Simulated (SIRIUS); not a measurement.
**TlBr under changes of volume**

One of the cells (31.522 Å³/atom); the others are scaled copies at fixed shape and fractional positions:

```
Tl Br
1.0
     3.98000    0.00000    0.00000
     0.00000    3.98000    0.00000
     0.00000    0.00000    3.98000
Tl Br
1 1
Direct
  0.00000 0.00000 0.00000
  0.50000 0.50000 0.50000
```

| Item | Value |
| --- | --- |
| Program | SIRIUS 7.12.0 |
| Functional | LDA |
| Potentials or basis | all-electron FP-LAPW |
| Cutoff | 167 eV |
| Basis | apw+lo standard |
| k mesh | 7 × 7 × 7 |
| Occupations | fermi-dirac, width 0.05 eV |
| Spin | no spin polarisation |

| volume (Å³/atom) | energy over the lowest point (meV/atom) | gap on the mesh (eV) |
| --- | --- | --- |
| 29.631 | 0.00 | 2.06 |
| 30.262 | 6.69 | 2.09 |
| 30.892 | 15.17 | 2.11 |
| 31.522 | 25.05 | 2.14 |
| 32.153 | 36.66 | 2.16 |
| 32.783 | ? | ? |
| 33.414 | 63.21 | 2.20 |

Question: What does the run at 32.783 Å³/atom give?

Answer: Energy over the lowest point 49.40 meV/atom; gap on the mesh 2.18 eV.

Worked out: A Birch-Murnaghan fit of order 3 (a polynomial in V^(-2/3)) to the other rows has no minimum within the range. It gives 49.33 meV/atom at 32.783 Å³/atom, against the run's 49.40. A straight line through the other rows of the gap, of slope 1.16 eV per unit of ln V (its deformation potential), gives 2.18 eV, against the run's 2.18.

Energies are extrapolated to zero smearing.

Caveats: spin-orbit coupling is left out, which as a rule narrows the gap of such compounds by several tenths of an eV; an odd mesh through Γ misses points on the zone boundary, where band edges often lie.

Time and hardware: 7 timed runs behind this (LDA equation of state; inputs of 2 atoms) took 2.2 to 2.7 min of wall time each (median 2.5 min), on one thread of Intel Xeon at 2.5 GHz (Skylake/Cascade Lake). The hosts were shared with other jobs.
